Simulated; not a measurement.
## Energy ranking of BW2 structures

Method: DFT PBE, scalar-relativistic, plane waves, PAW. All cells share a 420 eV cutoff and Γ-centred k meshes spaced at most 0.3 Å⁻¹ (0.19 for metals, 2π included).

These are static lattice energies at zero pressure. Only the structures computed here compete, so a lower one can exist. The k mesh leaves about 4 meV/atom of noise in metals. Spin–orbit coupling is left out. No run is spin-polarised.

| # | started from | space group | atoms | V (Å³/atom) | ΔE (meV/atom) | gap on mesh (eV) |
| --- | --- | --- | --- | --- | --- | --- |
| 1 | database cell | I4/mcm (No. 140) | 6 | 12.4 | 0 | 0.00 |
| 2 | CaCl2 type | Pnnm (No. 58) | 6 | 13.2 | 146 | 0.00 |
| 3 | cadmium chloride type | R-3m (No. 166) | 3 | 13.1 | 226 | 0.00 |
| 4 | fluorite type | Fm-3m (No. 225) | 3 | 13.7 | 700 | 0.00 |
| 5 | ThSi2 type, changed | I4_1/amd (No. 141) | 6 | 13.3 | 738 | 0.00 |
| 6 | a random cell | Cmmm (No. 65) | 3 | 13.7 | 880 | 0.00 |
| 7 | sites of a reported ZnCl2 cell | P4_2/nmc (No. 137) | 6 | 14.6 | 1191 | 0.00 |
| 8 | sites of a reported Li2Pt cell | P6/mmm (No. 191) | 3 | 14.4 | 1749 | 0.00 |

The lowest structure: Space group I4/mcm (No. 140), tetragonal, a = 5.580 Å, c = 4.791 Å. Around B lie 8 W at 2.39 Å and 2 B at 2.40 Å; W has 4 B at 2.39 Å, 3 W at 2.68–2.71 Å and 8 W at 2.93–3.06 Å. Its energy against the elements is -0.26 eV/atom. Energies over the elements count from the lowest elemental structures computed at the same level, with no empirical corrections.

```
B W
1.0
    -2.78976    2.78976    2.39557
     2.78976   -2.78976    2.39557
     2.78976    2.78976   -2.39557
B W
2 4
Direct
  0.25000 0.25000 0.00000
  0.75000 0.75000 0.00000
  0.67013 0.17013 0.84026
  0.17013 0.32987 0.50000
  0.32987 0.82987 0.15974
  0.82987 0.67013 0.50000
```

The second: Space group Pnnm (No. 58), orthorhombic, a = 4.760 Å, b = 5.394 Å, c = 3.080 Å. Around B lie 6 W at 2.16–2.18 Å; around W lie 3 B at 2.16–2.18 Å.

Cost: 13 of the runs behind this needed 0.82 s to 3.2 min of wall time each (median 40 s), on 1 to 8 threads of various Arm Neoverse and Intel Xeon processors (where recorded). Launch command of the longest: `dft run input.yaml --threads 1 --pin off --max-ram 2560MiB --backend cpu --events-out ev --progress --plain --runs-dir out`. Some hosts were shared with other jobs. The program was a development build.
